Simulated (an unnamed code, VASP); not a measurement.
# Cross-check of ZnSi53N72 (Zn_Si) between VASP and the unnamed code, part 2 of 3

One calculation is typed for both programs; each brings its own data sets. How far apart do they land? Of the first pair: The structure shown is the start of the unnamed-code relaxation below; VASP solves that cell, so the two are compared at the walk's first step.

VASP 6.6.1 and the unnamed code.

So far. Step 3 (VASP: single point, PBEsol, start cell, pair 1): The run ends at a pressure of 2.55 GPa, with forces up to 7.8 eV/Å.

## Step 5: unnamed code: relaxation, PBEsol

Level of this step: the unnamed code beside VASP: Kohn-Sham DFT, plane waves, PBEsol (unnamed code).

The two programs are compared at the cell with which this relaxation starts, whose forces are those of its first step.

The structure compared here is the start of the unnamed-code relaxation; VASP solves that cell, so the two are compared at the walk's first step.

input.yaml reads:

```yaml
crystal:
  lattice:
    - [11.43668588, 6.60297367, 0.0]
    - [-11.43668588, 6.60297367, 0.0]
    - [0.0, 0.0, 2.91025578]
  atoms:
    - { symbol: Si, position: [0.01950046, 0.80655545, 0.75] }
    - { symbol: Si, position: [0.3528338, 0.47322211, 0.75] }
    - { symbol: Si, position: [0.68616713, 0.13988878, 0.75] }
    - { symbol: Si, position: [0.21294502, 0.01950046, 0.25] }
    - { symbol: Si, position: [0.54627835, 0.68616713, 0.25] }
    - { symbol: Si, position: [0.87961168, 0.3528338, 0.25] }
    - { symbol: Si, position: [0.13988878, 0.45372165, 0.25] }
    - { symbol: Si, position: [0.47322211, 0.12038832, 0.25] }
    - { symbol: Si, position: [0.80655545, 0.78705498, 0.25] }
    - { symbol: Si, position: [0.19344455, 0.21294502, 0.75] }
    - { symbol: Si, position: [0.52677789, 0.87961168, 0.75] }
    - { symbol: Si, position: [0.86011122, 0.54627835, 0.75] }
    - { symbol: Si, position: [0.12038832, 0.6471662, 0.75] }
    - { symbol: Si, position: [0.45372165, 0.31383287, 0.75] }
    - { symbol: Si, position: [0.78705498, 0.98049954, 0.75] }
    - { symbol: Si, position: [0.31383287, 0.86011122, 0.25] }
    - { symbol: Si, position: [0.6471662, 0.52677789, 0.25] }
    - { symbol: Si, position: [0.98049954, 0.19344455, 0.25] }
    - { symbol: "N", position: [0.0, 0.66666667, 0.75] }
    - { symbol: "N", position: [0.33333333, 0.33333333, 0.75] }
    - { symbol: "N", position: [0.66666667, 0.0, 0.75] }
    - { symbol: "N", position: [0.0, 0.33333333, 0.25] }
    - { symbol: "N", position: [0.33333333, 0.0, 0.25] }
    - { symbol: "N", position: [0.66666667, 0.66666667, 0.25] }
    - { symbol: "N", position: [0.21345843, 0.45653274, 0.75] }
    - { symbol: "N", position: [0.54679176, 0.12319941, 0.75] }
    - { symbol: "N", position: [0.8801251, 0.78986608, 0.75] }
    - { symbol: "N", position: [0.09025902, 0.8801251, 0.25] }
    - { symbol: "N", position: [0.42359235, 0.54679176, 0.25] }
    - { symbol: "N", position: [0.75692569, 0.21345843, 0.25] }
    - { symbol: "N", position: [0.12319941, 0.57640765, 0.25] }
    - { symbol: "N", position: [0.45653274, 0.24307431, 0.25] }
    - { symbol: "N", position: [0.78986608, 0.90974098, 0.25] }
    - { symbol: "N", position: [0.21013392, 0.09025902, 0.75] }
    - { symbol: "N", position: [0.54346726, 0.75692569, 0.75] }
    - { symbol: "N", position: [0.87680059, 0.42359235, 0.75] }
    - { symbol: "N", position: [0.1198749, 0.21013392, 0.25] }
    - { symbol: "N", position: [0.45320824, 0.87680059, 0.25] }
    - { symbol: "N", position: [0.78654157, 0.54346726, 0.25] }
    - { symbol: "N", position: [0.24307431, 0.78654157, 0.75] }
    - { symbol: "N", position: [0.57640765, 0.45320824, 0.75] }
    - { symbol: "N", position: [0.90974098, 0.1198749, 0.75] }
  supercell: [1, 1, 3]
  defects: [{ substitution: { at: 43, symbol: Zn } }]
total_charge: -2
basis:
  ecutwfc: 420
  xc_grid: 2
hamiltonian:
  xc: pbesol
  pseudopotentials: { kind: paw, paw: { folder: soft_1 }, xc_functional: pbe }
kpoints:
  mp_grid: { grid: [1, 1, 1], shift: [0.25, 0.25, 0.25] }
scf:
  occupations: { method: fixed }
  max_iter: 100
output:
  forces: true
  charged_corrections: { epsilon: [4.29, 4.29, 4.37], static_epsilon: [8.29, 8.29, 8.25] }
relax:
  f_tol: 0.02
  max_steps: 80
  random_displacement: { amplitude: 0.05, seed: 6179 }
checkpoint:
  write: "../qm2.relax.run"
  compress: false
  write_wavefunctions: true
  write_every: 100000
```

Command:

```console
$ dft run input.yaml --threads 4 --pin off --max-ram 15073MiB --backend cpu --events-out ev --progress --plain --runs-dir out
```

Numbers of over 12 decimals in the logs are rounded to 6 here.

Output:

```text
[...]
Crystal: 126 atoms, lattice volume = 1318.628 Å³
Basis set: ecut = 420 eV, 25805 PW (Γ), exchange–correlation on 180×180×120 points (8 copies of the dense FFT grid, shifted against one another)
Bands: 419, of which v1, the nominal top of the filled ones, is band 293 counted from 1 (292 counted from 0)
Symmetry: 1 space group operations
k-points: 1
[...]
SCF iter   1: F=—  HF=-63688.493928 eV  |F-HF|=—  |Δ(HF+E_count)|=         —  Δρ=1.45e-1  dr2=3.01e2  ethr=3.10e-3  ⟨swp⟩=7.0  Hψ=1672  notcnv=0  defer=119
[...]
- { symbol: Si, position: [0.472812, 0.119458, 0.416258] }
    - { symbol: Si, position: [0.808347, 0.788733, 0.417227] }
[...]
- { symbol: Si, position: [0.787119, 0.980917, 0.917139] }
    - { symbol: Si, position: [0.313863, 0.859045, 0.750184] }
    - { symbol: Si, position: [0.645416, 0.527626, 0.749729] }
    - { symbol: Si, position: [0.980174, 0.194044, 0.750614] }
[...]
- { symbol: N, position: [0.786280, 0.544783, 0.750251] }
    - { symbol: N, position: [0.242940, 0.785997, 0.917286] }
    - { symbol: N, position: [0.577721, 0.452426, 0.917246] }
    - { symbol: N, position: [0.908847, 0.120282, 0.917481] }
```

Elapsed: 3.7 min, on 4 threads of Arm Neoverse V1, shared host; peak memory 3.1 GiB.

## Step 6: VASP: single point, PBEsol, start cell, pair 2

The same cell, functional and mesh now go to VASP, with its own data sets.

INCAR reads:

```
SYSTEM = ZnSi53N72
PREC = Accurate
ENCUT = 520
EDIFF = 1E-06
NELM = 120
ISMEAR = 0
SIGMA = 0.01
LREAL = Auto
ALGO = Normal
GGA = PS
NELECT = 586
NBANDS = 384
LORBIT = 11
LWAVE = .FALSE.
LCHARG = .FALSE.
ISIF = 2
ISYM = 0
LASPH = .TRUE.
GGA_COMPAT = .FALSE.
EFERMI = MIDGAP
NCORE = 4
```

POSCAR reads:

```
ZnSi53N72
1.0
   11.4366858822      6.6029736727      0.0000000000
  -11.4366858822      6.6029736727      0.0000000000
    0.0000000000      0.0000000000      8.7307673276
Si N Zn
53 72 1
Direct
    0.0214112435      0.8092295059      0.2455532165
    0.3546423716      0.4753594233      0.2548688926
[... 7 atom lines left out ...]
    0.1960512681      0.2113251858      0.2487401071
[... 3 atom lines left out ...]
    0.4567983965      0.3179946367      0.2491011292
[... 7 atom lines left out ...]
    0.5474231072      0.6883064904      0.4216597307
[... 1 atom line left out ...]
    0.1379294593      0.4541402950      0.4213289465
[... 2 atom lines left out ...]
    0.1965038694      0.2119292297      0.5819503383
    0.5255968492      0.8824872143      0.5850415901
[... 1 atom line left out ...]
    0.1172615293      0.6464698211      0.5795516946
    0.4537185410      0.3165809107      0.5872702602
[... 2 atom lines left out ...]
    0.6464908728      0.5235876983      0.4203269727
    0.9843774025      0.1960522624      0.4191101266
[... 1 atom line left out ...]
    0.3500894568      0.4745567208      0.9184306143
[... 2 atom lines left out ...]
    0.5446835271      0.6888222240      0.7510778554
[... 1 atom line left out ...]
    0.1395732109      0.4497953362      0.7503662341
[... 2 atom lines left out ...]
    0.1891290021      0.2111815445      0.9173631251
[... 3 atom lines left out ...]
    0.4507157109      0.3143701807      0.9194538921
[... 2 atom lines left out ...]
    0.6497138534      0.5254383408      0.7524564283
    0.9804874714      0.1898073659      0.7516219083
[... 1 atom line left out ...]
    0.3343111477      0.3326048841      0.2552693156
[... 4 atom lines left out ...]
    0.2093945145      0.4545839015      0.2521076232
[... 3 atom lines left out ...]
    0.4235268386      0.5453481437      0.0886470766
[... 5 atom lines left out ...]
    0.5437095010      0.7541283255      0.2536345222
[... 5 atom lines left out ...]
    0.5766410572      0.4497910226      0.2520324867
[... 2 atom lines left out ...]
    0.3318649884      0.3292937889      0.5853584007
[... 1 atom line left out ...]
    0.0029383452      0.3341865791      0.4125297199
[... 1 atom line left out ...]
    0.6703094198      0.6673534936      0.4193279769
    0.2159563514      0.4570199802      0.5878899079
[... 3 atom lines left out ...]
    0.4255343018      0.5502936084      0.4132502751
[... 1 atom line left out ...]
    0.1258864532      0.5786421775      0.4123549357
    0.4529997557      0.2423051520      0.4136494382
[... 1 atom line left out ...]
    0.2135361619      0.0908139839      0.5801822234
    0.5441861138      0.7608616460      0.5849595813
[... 1 atom line left out ...]
    0.1176422686      0.2091130854      0.4117450237
[... 3 atom lines left out ...]
    0.5800078373      0.4569322353      0.5818882590
[... 2 atom lines left out ...]
    0.3344314827      0.3328307568      0.9219768089
[... 1 atom line left out ...]
    0.9979890436      0.3319109542      0.7449542241
[... 1 atom line left out ...]
    0.6637619049      0.6626368412      0.7517662255
    0.2093573171      0.4556954634      0.9159126226
[... 3 atom lines left out ...]
    0.4246977233      0.5507726207      0.7480473084
[... 1 atom line left out ...]
    0.1217692432      0.5726995261      0.7529650892
    0.4528421417      0.2392072631      0.7502715116
[... 2 atom lines left out ...]
    0.5403712429      0.7558863865      0.9206362624
[... 1 atom line left out ...]
    0.1231690813      0.2120124762      0.7537488692
[... 3 atom lines left out ...]
    0.5759787809      0.4529676206      0.9109675818
[... 1 atom line left out ...]
    0.3529367511      0.4697310754      0.5813163734
```

KPOINTS reads:

```
Points of the shifted mesh
1
Reciprocal
 0.2500000000  0.2500000000  0.2500000000 1
```

Potentials, in the order of the species: Si, N and Zn (PBE family, release 64).

Command:

```console
$ mpirun -np 16 vasp_std
```

Output:

```text
[banner, memory and clock lines left out]
running   16 mpi-ranks, on    1 nodes
[...]
[... a notice as in an earlier step ...]

 LDA part: xc-table for (Slater+PW92), standard interpolation
 POSCAR, INCAR and KPOINTS ok, starting setup
[...]
entering main loop
       N       E                     dE             d eps       ncg     rms          rms(c)
DAV:   1     0.312737243161E+04    0.31274E+04   -0.28652E+05   776   0.143E+03
DAV:   2    -0.837895484676E+03   -0.39653E+04   -0.37825E+04   936   0.319E+02
DAV:   3    -0.118842750482E+04   -0.35053E+03   -0.34653E+03   920   0.102E+02
DAV:   4    -0.119984355278E+04   -0.11416E+02   -0.11354E+02   944   0.208E+01
DAV:   5    -0.120021647051E+04   -0.37292E+00   -0.37249E+00  1040   0.349E+00BRMIX: very serious problems
 the old and the new charge density differ
 old charge density:   584.00000 new  586.00000
    0.894E+01
DAV:   6    -0.105574415689E+04    0.14447E+03   -0.53664E+02  1032   0.375E+01    0.417E+01
DAV:   7    -0.105396298604E+04    0.17812E+01   -0.34947E+01  1112   0.140E+01    0.194E+01
DAV:   8    -0.105293881334E+04    0.10242E+01   -0.54249E+00  1128   0.163E+01    0.850E+00
DAV:   9    -0.105268067659E+04    0.25814E+00   -0.16725E+00  1112   0.128E+01    0.147E+00
[...]
DAV:  17    -0.105269764446E+04   -0.10800E-04   -0.68825E-05  1152   0.494E-02    0.969E-03
DAV:  18    -0.105269764582E+04   -0.13613E-05   -0.13205E-05  1016   0.138E-02    0.755E-03
DAV:  19    -0.105269764676E+04   -0.93716E-06   -0.37235E-06   728   0.401E-03
   1 F= -.10526976E+04 E0= -.10526976E+04  d E =0.000000E+00
```

Parts of OUTCAR (step 6):

```text
  FREE ENERGIE OF THE ION-ELECTRON SYSTEM (eV)
  ---------------------------------------------------
  free  energy   TOTEN  =     -1052.6976467553 eV

  energy  without entropy=    -1052.6976467553  energy(sigma->0) =    -1052.69764676
```

The run ends at a pressure of 5.31 GPa, with forces up to 7.6 eV/Å.

## Step 7: Side by side

What differs besides the data sets and the points named for the pairs above, as far as they apply: fixed occupations in the unnamed code, narrow Gaussian smearing in VASP. Total energies have different zeros and are not compared.

Forces on 7 of the 126 atoms, those with the largest forces and the largest differences (eV/Å; atoms numbered as in POSCAR):

| atom | unnamed code x, y, z | VASP x, y, z |
| --- | --- | --- |
| Si24 | 2.192, 1.878, 1.646 | 2.190, 1.889, 1.637 |
| Si43 | -2.411, 0.692, 3.204 | -2.414, 0.690, 3.211 |
| Si44 | -2.254, -2.884, 1.320 | -2.263, -2.888, 1.336 |
| N79 | 4.634, -2.994, 0.096 | 4.695, -3.026, 0.098 |
| N84 | -5.989, -4.410, -0.811 | -6.061, -4.462, -0.820 |
| N88 | 0.147, 2.937, -3.138 | 0.146, 2.985, -3.185 |
| N112 | -0.265, 1.964, 5.549 | -0.264, 1.996, 5.616 |

The forces differ by 13 meV/Å r.m.s., which is 1.0 % of the r.m.s. force of 1.344 eV/Å (both taken over all components). The cell carries a charge of -2 e against a uniform background, so its pressure also hangs on how the neutralising background is counted, and in a defect's cell a gap may be the spacing between its levels.

[end of part 2 of 3]

[Lines on the potential files, build, host, timing and source positions are cut from VASP's logs without a mark.]

[Logs are printed without paths, hosts, clocks, repeated set-up lines and the standing remarks that a program may print on its own settings, such as how far it seeks lower states.]

[Hosts, paths, dates, database ids (printed as entryN), source tags and the programs' standing remarks are cut or masked in the printed files.]

[VASP runs that did not converge can be left out without a line of their own.]
